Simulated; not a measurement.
# MgZnO2 (R-3m): reference runs

Aim: a first look at MgZnO2 with PBE, on the cell as given.

All numbers are computed with an electronic-structure code; they aren't measurements. Logs are shortened: lines on timing, memory, paths and dates and some standing lists are left out, and cuts for length are marked.

## (1) The crystal as given

It takes space group R-3m (No. 166, trigonal). Conventional cell: a = 3.044 Å, b = 3.044 Å, c = 14.839 Å, α = 90.00°, β = 90.00°, γ = 120.00°. Around Zn (site symmetry -3m) lie 6 O at 2.17 Å. Mg (site symmetry -3m) is surrounded by 6 O at 2.12 Å. O (site symmetry 3m) is surrounded by 3 Mg at 2.12 Å and 3 Zn at 2.17 Å.

The cell comes from a database or a generator and needn't be the stable form of this composition.

## (2) Single point, PBE

Input file input.yaml:

```yaml
crystal:
  lattice:
    - [1.5218139929, 0.8786197184, 4.9464700837]
    - [-1.5218139929, 0.8786197184, 4.9464700837]
    - [0.0, -1.7572394369, 4.9464700837]
  atoms:
    - { symbol: Zn, position: [0.5, 0.5, 0.5] }
    - { symbol: Mg, position: [0.0, 0.0, 0.0] }
    - { symbol: O, position: [0.747087, 0.747087, 0.747087] }
    - { symbol: O, position: [0.252913, 0.252913, 0.252913] }
kpoints:
  mp_grid: { grid: [10, 10, 10] }
scf:
  occupations: { method: fermi_dirac, width: 0.05 }
hamiltonian:
  xc: pbe
  pseudopotentials: { kind: all_electron, lapw: { basis_error: 0.001 } }
output:
  forces: true
  stress: true
  eigenvalues: true
  populations: true
```

Potentials or basis: all-electron LAPW, scalar-relativistic.

Run with:

```
dft run input.yaml --threads 2 --pin off --max-ram 6144MiB --backend cpu --events-out ev --progress --plain --runs-dir out
```

The program printed:

```text
Warning: RAYON_NUM_THREADS=2 ignored (pool sized by the plan → 2); use --threads N
Zn: projections on atomic orbitals take those of the free atom 1s2 2s2 2p6 3s2 3p6 3d10 4s2, of charge +0.00 (hamiltonian.pseudopotentials.projection_atoms)
Mg: projections on atomic orbitals take those of the free atom 1s2 2s2 2p6 3s2, of charge +0.00 (hamiltonian.pseudopotentials.projection_atoms)
O: projections on atomic orbitals take those of the free atom 1s2 2s2 2p4, of charge +0.00 (hamiltonian.pseudopotentials.projection_atoms)
LAPW: plane waves up to 9.547 Å⁻¹, error target 1.0e-3 eV per atom; small_component_spin mean_spin; O in spheres of 0.984 Å, 8 of its electrons in bands, Dirac shells []; Mg in spheres of 1.140 Å, 10 of its electrons in bands, Dirac shells []; Zn in spheres of 1.190 Å, 20 of its electrons in bands, Dirac shells [] (how accurate: hamiltonian.pseudopotentials.lapw.basis_error, Limitations)
Engine: dft, x86_64-unknown-linux-gnu
Pseudopotentials: kind: all_electron
Pseudopotential: Zn, LAPW, valence charge 20, lapw/all_electron/scalar/gaussian/Zn, Koelling and Harmon's equation, gaussian nucleus
Pseudopotential: Mg, LAPW, valence charge 10, lapw/all_electron/scalar/gaussian/Mg, Koelling and Harmon's equation, gaussian nucleus
Pseudopotential: O, LAPW, valence charge 8, lapw/all_electron/scalar/gaussian/O, Koelling and Harmon's equation, gaussian nucleus
Functional definition: PBE
  parameter kappa = 0.804
  parameter beta = 0.06672455060314922
  exchange = pbe_x(kappa = kappa, mu = beta*pi^2/3)
  correlation = pbe_c(beta = beta)
Crystal: 4 atoms, lattice volume = 39.683 Å³
Basis set: ecut = 347.2924192540751 eV, 561 PW (Γ), FFT grids on a1−a3, a2−a3, a3, exchange–correlation at level 2
Bands: 28, of which v1, the nominal top of the filled ones, is band 23 counted from 1 (22 counted from 0)
Symmetry: 12 space group operations
Space group: R-3m (ITA 166), of the structure as read, at distance tolerance 3.4e-5 Å
k-points: 116 of 1000
Non-local potential: Zn, projectors of the file, none
Non-local potential: Mg, projectors of the file, none
Non-local potential: O, projectors of the file, none
Initial density: superposition of atomic densities (chi_scale 0.1, normalization cell, long waves kept (reshape's long-wave potential 0.12 eV rms))
Initial wavefunctions: plane waves of lowest kinetic energy (no species holds an atomic orbital)
Functional: x = pbe(κ = 0.804, μ = 0.2195149727645171), c = pbe(β = 0.06672455060314922)
iter 1 solved again at ethr=1.34e-2 eV; its pass at ethr=1.00e-1 eV (dr2=6.17e0 eV) is discarded
SCF iter   1: F=—  HF=-58427.467105 eV  |F-HF|=—  |Δ(HF+E_count)|=         —  Δρ=1.12e-1  dr2=6.16e0  ethr=1.34e-2  ⟨swp⟩=2.0  Hψ=21277  notcnv=0
preconditioner: auto → none  [insulator: Δε(μ)=2.766 eV  Ē_g=14.811 eV  σ=0.050 eV  W_gap=1.00  n_scr=16 (ndim 8)  ℏωp=30.1 eV  f_vac=0.000  D(μ)=0.00/eV (n_scr^D=0)  ε∞_Penn≈5.1]
SCF iter   2: F=—  HF=-58425.253765 eV  |F-HF|=—  |Δ(HF+E_count)|=    2.21e0  Δρ=3.74e-2  dr2=6.27e-1  ethr=1.34e-2  ⟨swp⟩=3.0  Hψ=10478  notcnv=0
SCF iter   3: F=—  HF=-58424.176391 eV  |F-HF|=—  |Δ(HF+E_count)|=    1.08e0  Δρ=1.65e-2  dr2=1.31e-1  ethr=1.36e-3  ⟨swp⟩=3.0  Hψ=10867  notcnv=0
iter 4 solved again at ethr=2.84e-5 eV; its pass at ethr=2.85e-4 eV (dr2=1.31e-2 eV) is discarded
SCF iter   4: F=—  HF=-58424.169508 eV  |F-HF|=—  |Δ(HF+E_count)|=         —  Δρ=4.77e-3  dr2=1.31e-2  ethr=2.84e-5  ⟨swp⟩=2.0  Hψ=16488  notcnv=0
the basis was enlarged: its passes take 591.1 KiB over the memory plan, 2 of 2 planned eigensolver slots
SCF iter   5: F=—  HF=-58424.157237 eV  |F-HF|=—  |Δ(HF+E_count)|=   1.23e-2  Δρ=8.05e-4  dr2=5.55e-4  ethr=2.84e-5  ⟨swp⟩=2.0  Hψ=9418  notcnv=0
SCF iter   6: F=—  HF=-58424.157113 eV  |F-HF|=—  |Δ(HF+E_count)|=   1.24e-4  Δρ=6.92e-4  dr2=4.00e-4  ethr=1.21e-6  ⟨swp⟩=3.0  Hψ=10189  notcnv=0
SCF iter   7: F=—  HF=-58424.157029 eV  |F-HF|=—  |Δ(HF+E_count)|=   8.45e-5  Δρ=2.48e-4  dr2=3.46e-5  ethr=8.70e-7  ⟨swp⟩=2.0  Hψ=9280  notcnv=0
SCF iter   8: F=—  HF=-58424.157031 eV  |F-HF|=—  |Δ(HF+E_count)|=   2.05e-6  Δρ=5.02e-5  dr2=1.41e-6  ethr=7.52e-8  ⟨swp⟩=2.0  Hψ=9280  notcnv=0
SCF iter   9: F=-58424.157031 eV  HF=-58424.157031 eV  |F-HF|=1.88e-9  |Δ(HF+E_count)|=   1.05e-7  Δρ=5.39e-6  dr2=1.38e-8  ethr=3.06e-9  ⟨swp⟩=2.0  Hψ=9280  notcnv=0
SCF 1 converged in 9 iterations: F = -58424.157031 eV  dr2 = 1.38e-8
SCF converged after 9 iterations
Free energy (F): -58424.157031 eV
Harris-Foulkes:  -58424.157031 eV  (|F-HF|=1.88e-9)
Internal energy: -58424.157031 eV  (E = F + TS)
E sigma→0 (E₀):  -58424.157031 eV
Fermi energy:    10.823506 eV
--- Per-component energies (eV) ---
  E_band       = -2808.312195
  E_kinetic    = 59322.764796
  E_xc         = -2867.881294
  E_electrostatic = -114879.040533  (all electrons and nuclei)
  E_smearing   = -0.000000  (= −TS)
  E_closure    = 0.000000  (closes the sum)
  E_atoms      = -58403.611342  (free atoms, spherical and without spin; not in F)
  Σ components = -58424.157031   (vs F -58424.157031, Δ=0.00e0)
  Basis errors (estimates in eV, not in F): energy 3.1e-4 per atom: plane waves 2.7e-4 (1.5e-4 summed), levels above the bands 7.5e-92, relativity 5.4e-8, radial functions 4.1e-5, core shells 5.9e-11; eigenvalues (radial functions only) 1.2e-5; not estimated: angular momenta, meshes, grids; target (lapw.basis_error) 1.0e-3; muffin-tin radii O 0.984 Å, Mg 1.140 Å, Zn 1.190 Å
--- Forces (eV/Å), atoms counted from 1 ---
  atom   1  Zn    -0.00000000    -0.00000000    -0.00000000
  atom   2  Mg     0.00000000    -0.00000000    -0.00000000
  atom   3  O     -0.00000000    -0.00000000     0.09022313
  atom   4  O      0.00000000     0.00000000    -0.09022313
  max |Σ_I F_I| component: 7.27e-30 eV/Å
--- Stress (GPa, compression-positive) ---
       -0.530971       0.000000       0.000000
        0.000000      -0.530971       0.000000
        0.000000       0.000000      -0.798565
  P = ⅓ Tr σ = -0.6202 GPa (-6.202 kbar)
--- Band table (eV; the first three rows and the last of 116) ---
  k-point 0: bands = ["-494.4278", "-494.4278", "-113.6725", "-67.8653", "-67.8653", "-67.8624", "-63.3160", "-30.0883", "-30.0524", "-30.0524", "-8.1020", "-6.8439", "3.5233", "4.7256", "4.7256", "5.2958", "5.2958", "5.8909", "8.9344", "8.9344", "8.9409", "9.2247", "9.2247", "11.9471", "16.0320", "20.5399", "23.5769", "23.5769"]
  k-point 1: bands = ["-494.4278", "-494.4278", "-113.6725", "-67.8657", "-67.8654", "-67.8624", "-63.3156", "-30.0874", "-30.0573", "-30.0535", "-8.0083", "-6.8205", "3.6662", "4.7038", "4.7577", "5.2576", "5.2771", "5.8870", "8.2873", "8.5800", "8.8672", "9.1735", "9.2271", "12.6390", "16.5275", "20.4155", "22.5964", "23.7024"]
  k-point 2: bands = ["-494.4278", "-494.4278", "-113.6724", "-67.8669", "-67.8657", "-67.8622", "-63.3145", "-30.0850", "-30.0699", "-30.0564", "-7.7500", "-6.7599", "4.0220", "4.6887", "4.8199", "5.0896", "5.2592", "5.8651", "7.3841", "7.6847", "8.6557", "9.0752", "9.1408", "13.9111", "17.6495", "19.9825", "21.2051", "22.8163"]
  k-point 115: bands = ["-494.4278", "-494.4278", "-113.6725", "-67.8653", "-67.8653", "-67.8624", "-63.3160", "-30.0885", "-30.0524", "-30.0524", "-7.5477", "-7.5045", "4.3949", "4.7529", "4.7529", "5.3005", "5.3005", "6.4679", "6.5040", "8.5782", "8.5782", "9.5444", "9.5444", "14.2551", "15.2237", "21.6224", "21.7761", "24.0142"]
--- Löwdin populations: 4 sites ---
  site symbol       q [e]
     0     Zn     28.6186
     1     Mg     10.4756
     2      O      9.2850
     3      O      9.2850
  spilling = 0.005789 (of n_electrons = 58.000000)
```

It took 33 s on 2 threads of AMD EPYC 7R43 (Zen 3), shared host; peak memory 0.8 GiB.

Results:

* Free energy: -58424.1570 eV
* Pressure: -0.6 GPa
* Largest force: 0.090 eV/Å
* Band gap on the k mesh: 2.40 eV, indirect (least direct gap 2.72 eV)
* Loewdin charges: Zn +1.38; Mg +1.52; O -1.28 e

Forces in eV/Å, atoms in the order of the input:
```
Zn   0.000  0.000  0.000
Mg   0.000  0.000  0.000
O    0.000  0.000  0.090
O    0.000  0.000 -0.090
```

Caveat: the atomic charges don't sum to the cell's charge. A k mesh can miss the band edges.
